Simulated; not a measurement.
## TlAu3: what symmetry allows forces and stress to be

```
CELL_PARAMETERS angstrom
4.43323 0.04326 0.04326
0.04326 4.43323 0.04326
0.04326 0.04326 4.43323
ATOMIC_POSITIONS crystal
Tl 0.00141 0.00141 0.00141
Au 0.00656 0.50550 0.48654
Au 0.48654 0.00656 0.50550
Au 0.50550 0.48654 0.00656
```

Method: DFT PBE, scalar-relativistic, plane waves, PAW.

Cutoff 420 eV; k points 9×9×9 on the computed 4-atom cell (Γ-centred); Gaussian smearing, width 0.10 eV; no spin polarisation.

This distorted cell has space group R3, with 3 operations.

Task: Without a calculation: in which directions can each atom feel a force?

Result: A force must be left unchanged by every operation that keeps its atom in place, so it lies in the space that those operations leave fixed. Atoms that the group maps onto each other feel forces of one size.
```json
{"atom": "Tl1", "site symmetry": "3.", "operations at the site": "3", "equivalent to atom": "1", "allowed force (Cartesian)": "along (0.58, 0.58, 0.58)"}
{"atom": "Au2", "site symmetry": "1", "operations at the site": "1", "equivalent to atom": "2", "allowed force (Cartesian)": "any direction"}
{"atom": "Au3", "site symmetry": "1", "operations at the site": "1", "equivalent to atom": "2", "allowed force (Cartesian)": "any direction"}
{"atom": "Au4", "site symmetry": "1", "operations at the site": "1", "equivalent to atom": "2", "allowed force (Cartesian)": "any direction"}
```

That leaves 4 independent force components of 12, tied by 1 condition that the forces sum to zero, so 3 remain. A relaxation in this cell that keeps the symmetry moves the atoms in these directions alone.

Task: And the stress tensor?

Result: It must be invariant under the point group, which leaves 2 independent components: xx = yy, xx = zz, yy = zz, yz = xz, yz = xy, xz = xy.

Task: Do the computed values obey this?

Result: Yes. Forces (eV/Å):
```
Tl1 -0.076 -0.076 -0.076
Au2 -0.044  0.058  0.062
Au3  0.062 -0.044  0.058
Au4  0.058  0.062 -0.044
```

Stress (GPa, compression positive, xx yy zz yz xz xy): -5.65 -5.65 -5.65 0.32 0.32 0.32. The program imposes the same operations on density, forces and stress, so this confirms the analysis and is no independent test of the calculation.

Spin–orbit coupling is left out, which can shift energies with elements as heavy as these.

Cost: the PBE single point behind this (4 atoms in its input) took 48 s of wall time on one thread (processor not recorded). Command: `dft run input.yaml --threads 1 --pin off --max-ram 1331MiB --backend cpu --events-out ev --progress --plain --runs-dir out`. The program was a development build.
